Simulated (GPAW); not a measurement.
Write an ASE script for GPAW 26.7.0 that does the following.

* Task: equation of state
* Functional: optPBE-vdW
* Potentials or basis: GPAW PAW data sets (gpaw-data 1.2.1)
* Cutoff: 600 eV
* Basis: pw
* k mesh: 8 × 8 × 8
* Occupations: fermi-dirac, width 0.05 eV
* Spin: no spin polarisation
* Maxiter: 150
* Eos scales: [0.94, 0.96, 0.98, 1.0, 1.02, 1.04, 1.06]

Ge:

```
Ge
1.0
     0.00000    2.82891    2.82891
     2.82891    0.00000    2.82891
     2.82891    2.82891    0.00000
Ge
2
Cartesian
  1.4145 1.4145 1.4145
  0.0000 0.0000 0.0000
```

One way to write it, as run:

run.py

```python
from ase.eos import EquationOfState
from ase.io import Trajectory
from ase.spacegroup import crystal
from ase.units import GPa
from gpaw import GPAW, PW

# Ge 8a
atoms = crystal(['Ge'],
                basis=[[0.25, 0.25, 0.25]],
                spacegroup=227, setting=1,  # Fd-3m
                cellpar=[5.65782, 5.65782, 5.65782, 90.0, 90.0, 90.0],
                primitive_cell=True)

traj = Trajectory('eos.traj', 'w')
volumes, energies = [], []
for x in [0.94, 0.96, 0.98, 1.0, 1.02, 1.04, 1.06]:
    a = atoms.copy()
    a.set_cell(atoms.cell * x**(1 / 3), scale_atoms=True)
    calc = GPAW(mode=PW(600),
                xc={'name': 'optPBE-vdW', 'backend': 'libvdwxc'},
                kpts={'size': (8, 8, 8), 'gamma': True},
                occupations={'name': 'fermi-dirac', 'width': 0.05},
                nbands=11,
                convergence={'density': 1e-05, 'energy': 1e-05},
                maxiter=150,
                txt=f'eos-{x:.2f}.txt')
    a.calc = calc
    energies.append(a.get_potential_energy(force_consistent=True))
    volumes.append(a.get_volume())
    calc.write(f'eos-{x:.2f}.gpw')
    traj.write(a)
    print(f'{x:.2f} {volumes[-1]:10.4f} A^3 {energies[-1]:14.6f} eV', flush=True)

v0, e0, B = EquationOfState(volumes, energies, eos='birchmurnaghan').fit()
print(f'V0 = {v0:.4f} A^3, E0 = {e0:.6f} eV, B0 = {B / GPa:.2f} GPa')
```

Potentials or basis: GPAW PAW data sets (gpaw-data 1.2.1), pw.

Command:

```console
$ OMP_NUM_THREADS=1 python run.py
```

It gave:

The equilibrium volume is 24.47 Å³/atom (rough: see the caveat) and the bulk modulus is 52 GPa (rough).

Caveat: the minimum lies near or beyond the end of the volumes run; the PAW data sets were made with another functional, which shifts forces and pressure a little.

Run time: 49 s on 1 thread of Arm Neoverse V2, on a shared host, peak memory 0.32 GiB.
